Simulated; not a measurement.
# CoPd (R-3m): single point with PBEsol

Aim: the single point of CoPd with PBEsol.

Program: an electronic-structure code. These are calculated values, not measurements. Logs are shortened: lines on timing, memory, paths and dates and some standing lists are left out, and cuts for length are marked.

## 1. The undisturbed crystal

The structure is trigonal, space group R-3m (No. 166). The conventional cell has a = 2.692 Å, b = 2.692 Å, c = 12.882 Å, α = 90.00°, β = 90.00°, γ = 120.00°. Around Pd (site symmetry -3m) lie 6 Co at 2.65 Å and 6 Pd at 2.69 Å. Co (site symmetry -3m) has 6 Pd at 2.65 Å and 6 Co at 2.69 Å as nearest neighbours.

The cell comes from a database or a generator and needn't be the stable form of this composition.

## 2. Single point, PBEsol, collinear spin, ferromagnetic start (strain_shear_xy = 0)

Input file input.yaml:

```yaml
crystal:
  lattice:
    - [1.3459330638, 0.7770748167, 4.2939193827]
    - [-1.3459330638, 0.7770748167, 4.2939193827]
    - [0.0, -1.5541496334, 4.2939193827]
  atoms:
    - { symbol: Pd, position: [0.5, 0.5, 0.5] }
    - { symbol: Co, position: [0.0, 0.0, 0.0], spin: 2.0 }
kpoints:
  mp_grid: { grid: [11, 11, 11] }
scf:
  occupations: { method: fermi_dirac, width: 0.05 }
hamiltonian:
  xc: pbesol
  pseudopotentials: { kind: all_electron, lapw: { basis_error: 0.001 } }
magnetization:
  spin_polarized: true
output:
  forces: true
  stress: true
  eigenvalues: true
```

Potentials or basis: all-electron LAPW, scalar-relativistic.

The run is started by

```console
> dft run input.yaml --threads 2 --pin off --max-ram 6144MiB --backend cpu --events-out ev --progress --plain --runs-dir out
```

Log:

```text
Warning: RAYON_NUM_THREADS=2 ignored (pool sized by the plan → 2); use --threads N
LAPW: plane waves up to 8.573 Å⁻¹, error target 1.0e-3 eV per atom; small_component_spin mean_spin; Co in spheres of 1.305 Å, 17 of its electrons in bands, Dirac shells []; Pd in spheres of 1.346 Å, 28 of its electrons in bands, Dirac shells [] (how accurate: hamiltonian.pseudopotentials.lapw.basis_error, Limitations)
Engine: dft, aarch64-unknown-linux-gnu
Pseudopotentials: kind: all_electron
Pseudopotential: Pd, LAPW, valence charge 28, lapw/all_electron/scalar/gaussian/Pd, Koelling and Harmon's equation, gaussian nucleus
Pseudopotential: Co, LAPW, valence charge 17, lapw/all_electron/scalar/gaussian/Co, Koelling and Harmon's equation, gaussian nucleus
Functional definition: PBEsol
  exchange = pbesol_x
  correlation = pbesol_c
Crystal: 2 atoms, lattice volume = 26.946 Å³
Basis set: ecut = 280.03796649512446 eV, 275 PW (Γ), FFT grids on a1−a3, a2−a3, a3, exchange–correlation at level 2
Bands: 29, of which v1, the nominal top of the filled ones, is band 23 counted from 1 (22 counted from 0)
Symmetry: 12 space group operations
Space group: R-3m (ITA 166), of the structure as read, at distance tolerance 3.0e-5 Å
Magnetic group: BNS 166.97 (UNI 1327), of the structure as read, at distance tolerance 3.0e-5 Å
k-points: 146 of 1331
Non-local potential: Pd, projectors of the file, none
Non-local potential: Co, projectors of the file, none
Initial density: superposition of atomic densities (chi_scale 0.1, normalization cell)
Starting moments: Σ|m| = 2 μB on 1 of 2 sites
Initial wavefunctions: plane waves of lowest kinetic energy (no species holds an atomic orbital)
Functional: x = pbesol(κ = 0.804, μ = 0.12345679012345678), c = pbesol(β = 0.046)
iter 1 solved again at ethr=4.51e-2 eV; its pass at ethr=1.00e-1 eV (dr2=2.03e1 eV) is discarded
SCF iter   1: F=—  HF=-175128.203359 eV  |F-HF|=—  |Δ(HF+E_count)|=         —  Δρ=1.08e-1 (↑6.06e-2 ↓1.08e-1)  dr2=2.03e1  dr2_m=3.15e-1  M=0.966 μB ∫|m|=1.005 μB  β_m=0.30  ethr=4.51e-2  ⟨swp⟩=2.0  Hψ=53980  notcnv=0
Mixer restart at iter 1: flushing history
preconditioner: auto → Kerker (q_TF=auto, 2.972 Å⁻¹)  [metal: Δε(μ)=0.001 eV  Ē_g=9.794 eV  σ=0.050 eV  W_gap=0.01  n_scr=16 (ndim 8)  ℏωp=31.2 eV  f_vac=0.000  D(μ)=3.95/eV (n_scr^D=60)]
spin=Collinear: Kerker preconditioning applied to the charge; magnetization (m = ρ↑ − ρ↓) channel mixes plain (no charge-response kernel on spin).
iter 2 solved again at ethr=1.31e-3 eV; its pass at ethr=4.51e-2 eV (dr2=5.91e-1 eV) is discarded
SCF iter   2: F=—  HF=-175125.693305 eV  |F-HF|=—  |Δ(HF+E_count)|=    2.51e0  Δρ=3.20e-2 (↑1.33e-2 ↓3.20e-2)  dr2=5.91e-1  dr2_m=7.34e-2  M=2.225 μB ∫|m|=2.331 μB  β_m=0.25  ethr=1.31e-3  ⟨swp⟩=2.2  Hψ=42303  notcnv=0
SCF iter   3: F=—  HF=-175124.820735 eV  |F-HF|=—  |Δ(HF+E_count)|=   8.73e-1  Δρ=1.84e-2 (↑1.15e-2 ↓1.84e-2)  dr2=6.56e-1  dr2_m=1.37e-2  M=2.065 μB ∫|m|=2.161 μB  β_m=0.39  ethr=1.31e-3  ⟨swp⟩=2.5  Hψ=24309  notcnv=0
SCF iter   4: F=—  HF=-175124.731239 eV  |F-HF|=—  |Δ(HF+E_count)|=         —  Δρ=1.26e-2 (↑8.73e-3 ↓1.26e-2)  dr2=3.24e-1  dr2_m=7.92e-3  M=2.122 μB ∫|m|=2.244 μB  β_m=0.70  ethr=1.31e-3  ⟨swp⟩=2.0  Hψ=23660  notcnv=0
the basis was enlarged: its passes take 1.4 MiB over the memory plan, 2 of 2 planned eigensolver slots
SCF iter   5: F=—  HF=-175124.677808 eV  |F-HF|=—  |Δ(HF+E_count)|=   5.34e-2  Δρ=3.79e-3 (↑3.54e-3 ↓3.79e-3)  dr2=7.08e-3  dr2_m=2.26e-3  M=2.179 μB ∫|m|=2.364 μB  β_m=0.85  ethr=7.21e-4  ⟨swp⟩=2.3  Hψ=24073  notcnv=0
SCF iter   6: F=—  HF=-175124.674798 eV  |F-HF|=—  |Δ(HF+E_count)|=         —  Δρ=1.77e-3 (↑8.38e-4 ↓1.77e-3)  dr2=8.38e-4  dr2_m=2.37e-4  M=2.184 μB ∫|m|=2.392 μB  β_m=0.85  ethr=1.57e-5  ⟨swp⟩=2.7  Hψ=24784  notcnv=0
Mixer restart at iter 6: flushing history
SCF iter   7: F=—  HF=-175124.680454 eV  |F-HF|=—  |Δ(HF+E_count)|=   5.66e-3  Δρ=3.28e-3 (↑1.25e-3 ↓3.28e-3)  dr2=1.66e-2  dr2_m=2.78e-4  M=2.182 μB ∫|m|=2.387 μB  β_m=0.56  ethr=1.86e-6  ⟨swp⟩=3.0  Hψ=27495  notcnv=0  recentre
SCF iter   8: F=—  HF=-175124.673643 eV  |F-HF|=—  |Δ(HF+E_count)|=   6.81e-3  Δρ=7.52e-4 (↑4.40e-4 ↓7.52e-4)  dr2=8.69e-5  dr2_m=5.47e-5  M=2.186 μB ∫|m|=2.393 μB  β_m=0.55  ethr=1.86e-6  ⟨swp⟩=3.0  Hψ=25741  notcnv=0
SCF iter   9: F=—  HF=-175124.673715 eV  |F-HF|=—  |Δ(HF+E_count)|=   7.17e-5  Δρ=3.80e-4 (↑3.80e-4 ↓2.09e-4)  dr2=2.49e-4  dr2_m=5.31e-6  M=2.184 μB ∫|m|=2.391 μB  β_m=0.58  ethr=1.93e-7  ⟨swp⟩=2.7  Hψ=24183  notcnv=0
SCF iter  10: F=—  HF=-175124.673662 eV  |F-HF|=—  |Δ(HF+E_count)|=   5.25e-5  Δρ=6.42e-5 (↑6.42e-5 ↓4.23e-5)  dr2=4.36e-6  dr2_m=3.73e-7  M=2.185 μB ∫|m|=2.392 μB  β_m=0.72  ethr=1.93e-7  ⟨swp⟩=2.0  Hψ=23822  notcnv=0
SCF iter  11: F=—  HF=-175124.673661 eV  |F-HF|=—  |Δ(HF+E_count)|=   1.58e-6  Δρ=3.20e-5 (↑2.01e-5 ↓3.20e-5)  dr2=2.13e-6  dr2_m=2.41e-8  M=2.185 μB ∫|m|=2.392 μB  β_m=0.83  ethr=9.68e-9  ⟨swp⟩=2.0  Hψ=23822  notcnv=0
SCF iter  12: F=—  HF=-175124.673661 eV  |F-HF|=—  |Δ(HF+E_count)|=   1.58e-7  Δρ=1.69e-5 (↑1.10e-5 ↓1.69e-5)  dr2=7.20e-7  dr2_m=2.38e-9  M=2.185 μB ∫|m|=2.392 μB  β_m=0.78  ethr=4.73e-9  ⟨swp⟩=2.0  Hψ=23822  notcnv=0
SCF iter  13: F=—  HF=-175124.673661 eV  |F-HF|=—  |Δ(HF+E_count)|=   1.19e-7  Δρ=1.21e-6 (↑1.21e-6 ↓1.06e-6)  dr2=9.08e-10  dr2_m=6.07e-11  M=2.185 μB ∫|m|=2.392 μB  β_m=0.89  ethr=1.60e-9  ⟨swp⟩=2.0  Hψ=23822  notcnv=0
SCF iter  14: F=-175124.673661 eV  HF=-175124.673661 eV  |F-HF|=5.27e-9  |Δ(HF+E_count)|=  6.40e-10  Δρ=1.20e-6 (↑3.36e-7 ↓1.20e-6)  dr2=1.58e-9  dr2_m=7.18e-11  M=2.185 μB ∫|m|=2.392 μB  ethr=5.77e-12 (applied; sched 2.02e-12)  ⟨swp⟩=2.0  Hψ=23828  notcnv=0
SCF 1 converged in 14 iterations: F = -175124.673661 eV  dr2 = 1.58e-9
SCF converged after 14 iterations
Magnetization: 2.1854 μB (23.5927 up, 21.4073 down)
Absolute magnetization: 2.3919 μB (∫|ρ↑−ρ↓|)
Spin contamination: 0.0622 ħ² per cell (⟨S²⟩ above its minimum at these occupations)
Per-site moments (μB) at R_I (Å): [(0.28633957886131967, 1.3459330437473616), (1.9689361879056317, 1.3045040503771543)]
Free energy (F): -175124.673661 eV
Harris-Foulkes:  -175124.673661 eV  (|F-HF|=5.27e-9)
Internal energy: -175124.657108 eV  (E = F + TS)
E sigma→0 (E₀):  -175124.665384 eV
Entropy (-TS):   -0.016553 eV (-8.277 meV/atom)
Fermi energy:    19.414763 eV
--- Per-component energies (eV) ---
  E_band       = -3436.651761
  E_kinetic    = 181654.630882
  E_xc         = -5445.363570
  E_electrostatic = -351333.924420  (all electrons and nuclei)
  E_smearing   = -0.016553  (= −TS)
  E_closure    = 0.000000  (closes the sum)
  E_atoms      = -175111.487185  (free atoms, spherical and without spin; not in F)
  Σ components = -175124.673661   (vs F -175124.673661, Δ=0.00e0)
  Basis errors (estimates in eV, not in F): energy 2.2e-4 per atom: plane waves 1.9e-4 (9.6e-5 summed), levels above the bands 7.1e-100, relativity 1.3e-8, radial functions 3.5e-5, core shells 1.1e-7; eigenvalues (radial functions only) 4.3e-6; not estimated: angular momenta, meshes, grids; target (lapw.basis_error) 1.0e-3; muffin-tin radii Co 1.305 Å, Pd 1.346 Å
--- Forces (eV/Å), atoms counted from 1 ---
  atom   1  Pd     0.00000000    -0.00000000    -0.00000000
  atom   2  Co     0.00000000     0.00000000    -0.00000000
  max |Σ_I F_I| component: 1.31e-30 eV/Å
--- Stress (GPa, compression-positive) ---
      -10.555856      -0.000000      -0.000000
       -0.000000     -10.555856      -0.000000
       -0.000000      -0.000000      -9.193004
  P = ⅓ Tr σ = -10.1016 GPa (-101.016 kbar)
--- Band table (eV; the first three rows and the last of 292) ---
  k-point 0 ↑: bands = ["-305.5292", "-305.4963", "-305.4963", "-305.4548", "-305.4548", "-76.5100", "-65.2344", "-39.9937", "-39.8070", "-39.8070", "-31.0459", "-30.7321", "-30.7321", "11.3092", "13.8166", "16.0142", "16.0142", "16.5504", "16.5504", "16.6000", "17.6332", "17.6332", "18.6064", "18.6064", "19.6718", "25.6871", "36.3636", "38.3934", "39.6567"]
  k-point 1 ↑: bands = ["-305.5292", "-305.4963", "-305.4963", "-305.4548", "-305.4548", "-76.5090", "-65.2305", "-39.9926", "-39.8151", "-39.8091", "-31.0420", "-30.7642", "-30.7399", "11.5787", "14.0071", "15.8930", "16.1694", "16.4224", "16.6222", "16.6621", "17.5410", "17.6677", "17.7772", "18.5454", "20.7520", "25.7807", "36.2616", "37.7037", "38.5516"]
  k-point 2 ↑: bands = ["-305.5292", "-305.4963", "-305.4963", "-305.4548", "-305.4548", "-76.5064", "-65.2201", "-39.9895", "-39.8367", "-39.8145", "-31.0315", "-30.8498", "-30.7607", "12.3354", "14.4728", "15.6479", "16.0233", "16.5275", "16.7819", "16.8657", "16.9403", "17.4273", "17.7991", "18.3838", "22.2689", "26.1776", "33.5628", "36.8966", "37.7770"]
  k-point 145 ↓: bands = ["-305.4545", "-305.4319", "-305.4319", "-305.4030", "-305.4030", "-74.1731", "-64.9699", "-37.6667", "-37.5567", "-37.5499", "-30.7365", "-30.5220", "-30.4975", "13.4058", "13.7198", "15.9963", "16.2918", "16.6543", "17.5510", "18.0228", "18.7232", "18.7761", "18.9157", "19.7053", "19.8263", "33.0476", "34.9167", "36.8146", "38.1992"]
```

Run time: 53 s. Hardware: 2 threads of Arm Neoverse V2, shared host; peak memory 0.89 GiB.

Results:

```yaml
Free_energy: -175124.6737 eV
Pressure: -10.1 GPa
Band_gap_on_the_k_mesh: none (metal or under the smearing width)
Net_moment: 2.19 μB per cell
Absolute_moment: 2.39 μB per cell
Site_moments: Pd +0.29; Co +1.97 μB
```

Levels at points of the mesh, in eV from the Fermi level:
Spin up:
```csv
k point,band 21,band 22,band 23,band 24,band 25,band 26,band 27,band 28
"(0.00, 0.00, 0.00)",-1.78,-1.78,-0.81,-0.81,0.26,6.27,16.95,18.98
```
Spin down:
| k point | band 17 | band 18 | band 19 | band 20 | band 21 | band 22 | band 23 | band 24 | band 25 | band 26 |
| --- | --- | --- | --- | --- | --- | --- | --- | --- | --- | --- |
| (0.00, 0.00, 0.00) | -3.07 | -1.83 | -1.83 | -1.41 | -0.22 | -0.22 | 0.29 | 0.74 | 0.74 | 6.85 |
